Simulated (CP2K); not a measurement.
The system is Na2Te.

```xyz
3
Lattice="5.1718 0.0000 0.0000 2.5859 4.4789 0.0000 2.5859 1.4930 4.2227" Properties=species:S:1:pos:R:3 pbc="T T T"
Te    0.0000    0.0000    0.0000
Na    7.7577    4.4789    3.1671
Na    2.5859    1.4930    1.0557
```

Program: CP2K 2026.2. Alike in all runs: task band structure; no spin polarisation; cell as given; k mesh 6 × 6 × 6. Hardware: 2 threads of AMD EPYC 9R45 96-Core Processor (Zen 5) (shared host).

Q: Order these runs on this cell by their wall time, lowest first.
A. level LDA; potentials or basis GTH_POTENTIALS Te GTH-PADE-q6, Na GTH-PADE-q9; TZVP-MOLOPT-PBE-GTH basis; smearing fermi-dirac 0.05 eV; EPS_DEFAULT 1.0E-9; points a segment of the path (NPOINTS) 10; bands added on the path 2; CUTOFF of the grids 1350 Ry
B. level TB-mBJ; potentials or basis POTENTIAL_UZH Te GTH-PBE-q6, Na GTH-PBE-q9; TZVP-MOLOPT-PBE-GTH basis; smearing fermi-dirac 0.1 eV; EPS_DEFAULT 1.0E-10; points a segment of the path (NPOINTS) 10; bands added on the path 4; CUTOFF of the grids 1400 Ry
C. level r2SCAN; potentials or basis POTENTIAL_UZH Te GTH-SCAN-q6, Na GTH-SCAN-q9; TZVP-MOLOPT-SCAN-GTH basis; smearing fermi-dirac 0.05 eV; EPS_DEFAULT 1.0E-9; points a segment of the path (NPOINTS) 6; bands added on the path 6; CUTOFF of the grids 1400 Ry

A: A (22 s), C (46 s), B (100 s).

Caveats: this is a model potential without an energy functional, so only levels have meaning (some runs).
